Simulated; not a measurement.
**EuMg2Sb2: the effect of strain**

Crystal: EuMg2Sb2.

```
Eu Sb Mg
1.0
     4.69500    0.00000    0.00000
    -2.34750    4.06599    0.00000
     0.00000    0.00000    7.56952
Eu Sb Mg
1 2 2
Direct
  0.00000 0.00000 0.00000
  0.33333 0.66667 0.25290
  0.66667 0.33333 0.74710
  0.66667 0.33333 0.36920
  0.33333 0.66667 0.63080
```

The cell isn't the ideal one: strained by -2 %.

Alike in all runs:

- Program: an electronic-structure code
- Task: relaxation of the atoms
- Functional: PBE
- Potentials or basis: built-in PAW
- Cutoff: 420 eV (not typed: the program's choice for these potentials)
- k mesh: 5 × 5 × 3
- Occupations: fermi-dirac, width 0.05 eV
- Spin: collinear spin, ferromagnetic start
- Starting moments: [7.0, 0.0, 0.0, 0.0, 0.0] μB

Each run relaxes the cell or the atoms first.

One run gave: pressure 0.0 GPa. Which strain did it use?
A. -0.02
B. 0.01
C. -0.01

B.

```tsv
strain	pressure (GPa)
-0.02	1.0
-0.01	0.7
0.01	0.0
```

Caveats: a cell with one magnetic atom can't hold antiferromagnetic order, which such compounds often take; the thresholds are loose for stress.

Time and hardware: 3 timed runs behind this (PBE relaxation; inputs of 5 atoms) needed 19 to 20 s of wall time each, on 2 threads of Arm Neoverse V2. The hosts were shared with other jobs. The program was a development build.
